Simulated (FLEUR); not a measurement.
**CuPd (Skaergaardite) in FLEUR: convergence with lmax**

The system is CuPd (Skaergaardite).

```
CELL_PARAMETERS angstrom
2.98800 0.00000 0.00000
0.00000 2.98800 0.00000
0.00000 0.00000 2.98800
ATOMIC_POSITIONS crystal
Pd 0.50000 0.50000 0.50000
Cu 0.00000 0.00000 0.00000
```

```yaml
Program: FLEUR MaX-R8.1 (later development tree)
Task: convergence study
Functional: PBE
Potentials_or_basis: all-electron
Basis: FLAPW
Kmax: 4.76 1/bohr
k_mesh: 7 × 7 × 7
Occupations: fermi-dirac, width 0.05 eV
Spin: no spin polarisation
```

These are the settings of the first run; the series varies lmax, with any setting tied to it.

Hardware: 1 thread of Arm Neoverse V2 (shared host).

**Question.** The values tried are 4, 5, 6, 7, 8, 10, 12, loosest first. From which on does the energy stay within 1 meV/atom of the tightest run that finished?

**Answer.** From 7 on.

| lmax | energy less the tightest run, at zero smearing (meV/atom) | SCF cycles | CPU time (s) | peak memory (GiB) |
| --- | --- | --- | --- | --- |
| 4 | crashed | - | - | - |
| 5 | -140.21 | 21 | 24 | 0.05 |
| 6 | -9.02 | 21 | 26 | 0.05 |
| 7 | 0.97 | 21 | 29 | 0.05 |
| 8 | 0.97 | 21 | 33 | 0.06 |
| 10 | 0.01 | 21 | 47 | 0.07 |
| 12 | 0.00 | 21 | 61 | 0.08 |

The tightest run that finished is the yardstick and may itself not be fully converged.
